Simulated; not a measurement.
LiF, DFT, PBE, all-electron LAPW, scalar-relativistic, run on 1 thread of Intel(R) Xeon(R) Platinum 8488C (Sapphire Rapids) on a shared host.

The cell is COD entry 1010990, as deposited and not checked against the literature; nothing was relaxed.

Command: `dft run input.yaml --threads 1 --pin off --max-ram 3072MiB --backend cpu --events-out ev --progress --plain --runs-dir out`

```yaml
crystal:
  lattice:
    - [0.0, 2.014, 2.014]
    - [2.014, 0.0, 2.014]
    - [2.014, 2.014, 0.0]
  atoms:
    - { symbol: Li, position: [0.0, 0.0, 0.0] }
    - { symbol: F, position: [0.5, 0.5, 0.5] }
kpoints:
  mp_grid: { grid: [10, 10, 10] }
  band_path:
    path:
      - [0.0, 0.0, 0.0]
      - [0.5, 0.0, 0.5]
      - [0.625, 0.25, 0.625]
      - [0.375, 0.375, 0.75]
      - [0.0, 0.0, 0.0]
      - [0.5, 0.5, 0.5]
      - [0.5, 0.25, 0.75]
      - [0.5, 0.0, 0.5]
    npoints: 14
scf:
  occupations: { method: fermi_dirac, width: 0.03 }
hamiltonian:
  xc: pbe
  pseudopotentials: { kind: all_electron, lapw: { basis_error: 0.001 } }
output:
  forces: true
  stress: true
  eigenvalues: true
  fatbands: true
  populations: true
  dos: { projected: true, de: 0.2, e_range: [-14, 8] }
```

(1) How large is the problem that the program sets up?

(2) Estimate the wall time and the peak memory.

(3) And the same cell and mesh by PAW with the default files, asked for forces, stress, eigenvalues, efg, populations, bader, dos, write_density, write_potential, elf and the same band path, on the same hardware?

## Answers

(1) 47 irreducible k-points, 169 plane waves at Γ, 9 bands.

(2) 5.7 s of wall time for 6 SCF iterations, with a peak of 0.28 GiB. Times on shared machines scatter by tens of per cent.

(3) 8.5 s, peak memory 0.33 GiB.
